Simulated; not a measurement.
## CdSe with sulfur replacing Se — gradients around a point defect

Defect: sulfur replacing Se, neutral cell, 32 atoms; a supercell of CdSe (wurtzite type, P6_3mc) built from a structure deposited in the COD (the entry's cell lengths or inner coordinates differ somewhat from later room-temperature determinations), with all atoms left at the host's positions.

```cif
data_Cd16Se15S
_symmetry_space_group_name_H-M 'P3m1'
_symmetry_Int_Tables_number 156
_cell_length_a 8.6000
_cell_length_b 8.6000
_cell_length_c 14.0400
_cell_angle_alpha 90.000
_cell_angle_beta 90.000
_cell_angle_gamma 120.000
loop_
_atom_site_label
_atom_site_type_symbol
_atom_site_symmetry_multiplicity
_atom_site_Wyckoff_symbol
_atom_site_fract_x
_atom_site_fract_y
_atom_site_fract_z
Cd1 Cd 1 a 0.0000 0.0000 0.0000
Cd2 Cd 1 a 0.0000 0.0000 0.5000
Cd3 Cd 3 d 0.0000 0.5000 0.0000
Cd4 Cd 3 d 0.0000 0.5000 0.5000
Cd9 Cd 3 d 0.1667 0.8333 0.2500
Cd10 Cd 3 d 0.1667 0.8333 0.7500
Cd15 Cd 1 c 0.6667 0.3333 0.2500
Cd16 Cd 1 c 0.6667 0.3333 0.7500
S S 1 a 0.0000 0.0000 0.1925
Se18 Se 1 a 0.0000 0.0000 0.6925
Se19 Se 3 d 0.0000 0.5000 0.1925
Se20 Se 3 d 0.0000 0.5000 0.6925
Se25 Se 3 d 0.1667 0.8333 0.4425
Se26 Se 3 d 0.1667 0.8333 0.9425
Se31 Se 1 c 0.6667 0.3333 0.4425
Se32 Se 1 c 0.6667 0.3333 0.9425
```

One atom of each set is listed.

Level of theory: DFT, PBE, plane waves and PAW, scalar-relativistic, 420 eV cutoff, Γ-centred 3×3×2 k-points, Fermi–Dirac smearing 0.01 eV.

Conventions: |V_zz| ≥ |V_yy| ≥ |V_xx|, η = (V_xx − V_yy)/V_zz, C_Q = eQV_zz/h.

Moments used: Q(33S) = -69.40 mb. A dash for C_Q marks nuclei without such a moment.

The last gradient column comes from a run on the pure host: its own cell of 4 atoms at the same lattice, PBE, 9×9×5 k-points, atoms as given. Small differences can come from the two k-meshes. The host run has forces up to 0.3 eV/Å, so its positions are off equilibrium and its gradients hang on them. Its pressure is 3 GPa.

Question: What gradients do the nuclei at and around the defect feel?

Answer: The run is not spin-polarised.

```csv
site,atoms alike,distance (Å),to the next image (Å),V_zz (10²¹ V/m²),η,C_Q (MHz),V_zz (η) in the pure host
S,1,0.00,8.60,-0.90,0.00,1.50,Se -1.62 (0.00)
Cd9,3,2.61,6.62,2.62,0.63,–,3.00 (0.00)
Cd1,1,2.70,9.01,4.36,0.00,–,3.00 (0.00)
Se25,3,4.30,7.45,-1.38,0.03,–,-1.62 (0.00)
Se26,3,4.30,7.45,-1.43,0.13,–,-1.62 (0.00)
Se19,3,4.30,4.30,-1.68,0.39,–,-1.62 (0.00)
Cd2,1,4.32,9.62,3.04,0.00,–,3.00 (0.00)
Cd15,1,5.03,5.03,3.05,0.00,–,3.00 (0.00)
Cd3,3,5.08,5.08,3.02,0.00,–,3.00 (0.00)
Se31,1,6.08,6.08,-1.51,0.00,–,-1.62 (0.00)
Se32,1,6.08,6.08,-1.46,0.00,–,-1.62 (0.00)
Cd4,3,6.09,6.09,3.04,0.00,–,3.00 (0.00)
Cd16,1,7.95,7.95,3.01,0.00,–,3.00 (0.00)
Se20,3,8.23,8.23,-1.49,0.00,–,-1.62 (0.00)
```

The nearest sites are listed, then the nearest (where missing) and the farthest of each element: 14 of 16 sites, with |V_zz| up to 3.05 on the others.

Against the pure host, among the host's own atoms, the gradient tensor moves most on Cd1 at 2.70 Å, by 1.36 along its most changed direction (V_zz from 3.00 to 4.36); on Se20, the farthest listed (8.23 Å), it moves by 0.14.

The impurity has 4 Cd at 2.61–2.70 Å.

The defect repeats with the cell of 32 atoms, so it feels its images. Se19, Cd15, Cd3, Se31, Se32, Cd4 and Cd16 and others lie about as near to a second image as to the first, so V_zz and η there (zeros too) aren't those beside a lone defect. Without spin–orbit coupling (the program notes it for Cd) the gradients can shift by some per cent, and by up to a factor of two as the program warns. With a gap of 0.7 eV on this mesh, small gradients can still move by 0.1 × 10²¹ V/m² or more as the k-mesh gets denser. The neighbours have not yet relaxed around the defect (largest force 0.66 eV/Å), and relaxing can change the values around it severalfold.

The run took 1.7 min of wall time (6.7 min of CPU time) and 5.3 GiB at its peak, on 4 threads of Arm Neoverse V1 (aarch64; 8 cores open to the job, memory cap 8.0 GiB, no GPU), a shared host with a load of 0.2 a core.
